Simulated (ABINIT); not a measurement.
Crystal: TiPd.

```
Pd Ti
1.0
     3.18000    0.00000    0.00000
     0.00000    3.18000    0.00000
     0.00000    0.00000    3.18000
Pd Ti
1 1
Direct
  0.00000 0.00000 0.00000
  0.50000 0.50000 0.50000
```

Base run:

| Item | Value |
| --- | --- |
| Program | ABINIT 10.8.3 (patched build) |
| Functional | LDA |
| Potentials or basis | JTH PAW LDA v2.0 |
| Cutoff | 626 eV |
| k mesh | 6 × 6 × 6 |
| Occupations | fermi-dirac, width 0.05 eV |
| Spin | no spin polarisation |

Its results: band gap on the k mesh none (metal or under the smearing width); pressure -11.6 GPa.

Problem. After a change of settings the same cell gave: band gap on the k mesh none (metal or under the smearing width); pressure -10.5 GPa. Which change was it?
A. potentials or basis from JTH PAW LDA v2.0 to PseudoDojo NC SR LDA v0.4.1 standard; cutoff from 626 eV to 1143 eV; k mesh from 6 × 6 × 6 to 8 × 8 × 8
B. potentials or basis from JTH PAW LDA v2.0 to PseudoDojo NC SR LDA v0.4 stringent; cutoff from 626 eV to 1143 eV; k mesh from 6 × 6 × 6 to 8 × 8 × 8
C. k mesh from 6 × 6 × 6 to 5 × 5 × 5

Solution. C.

Caveats: some runs use coarse meshes.

Wall times with 2 atoms in the input: LDA single point (2 runs), 18 to 31 s each; LDA band structure (2 runs), 2.1 min each. They ran on one thread of Arm Neoverse V1. Launch command: `abinit run.abi > log 2>&1`. Each time covers all that its run computed. The hosts were shared with other jobs, which can slow a run.
